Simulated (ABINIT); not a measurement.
Here is an ABINIT 10.8.3 (patched build) calculation.

File run.abi:

```
# Pseudopotentials
pp_dirpath "./"
pseudos "Bi.GGA_PBE-JTH.xml, O.GGA_PBE-JTH.xml"

# Structure
acell 3*1.0
rprim
     3.7792605227     2.1819570802     5.9003460906
    -3.7792605227     2.1819570802     5.9003460906
     0.0000000000    -4.3639141604     5.9003460906
ntypat 2
znucl 83 8
natom 2
typat 1 2
xred
     0.0072720000     0.0072720000     0.0072720000
     0.2677280000     0.2677280000     0.2677280000

# Plane-wave basis
ecut 28.0
pawecutdg 50.0

# k points
kptopt 1
ngkpt 8 8 8
nshiftk 1
shiftk 0.0 0.0 0.0

# Exchange and correlation
ixc 7

# Bands and occupations
nband 15
occopt 3
tsmear 0.00183747

# SCF cycle
nstep 100
tolvrs 1.0e-9

# Output
iomode 3
prtwf 0
prtden 0
prteig 0
prtebands 0
enunit 2
```

Potentials or basis: JTH PAW PBE v2.0.

The run is started by

```console
$ abinit run.abi > log 2>&1
```

Problem. Estimate the largest force.

Solution. 0.045 eV/Å.

Problem. Predict the pressure.

Solution. -5.4 GPa.

Stress tensor (GPa, compression positive):
```
-5.52  0.00  0.00
 0.00 -5.52  0.00
 0.00  0.00 -5.20
```

Caveat: the PAW data sets were made with another functional, which shifts forces and pressure a little; an odd number of electrons without spin polarisation forces a metal; a magnetic or distorted state may lie lower.

A run of the LDA single point behind this (2 atoms in its input) took 1.7 min (wall time) on one thread of Arm Neoverse V1. The host was shared, so the time is rough.
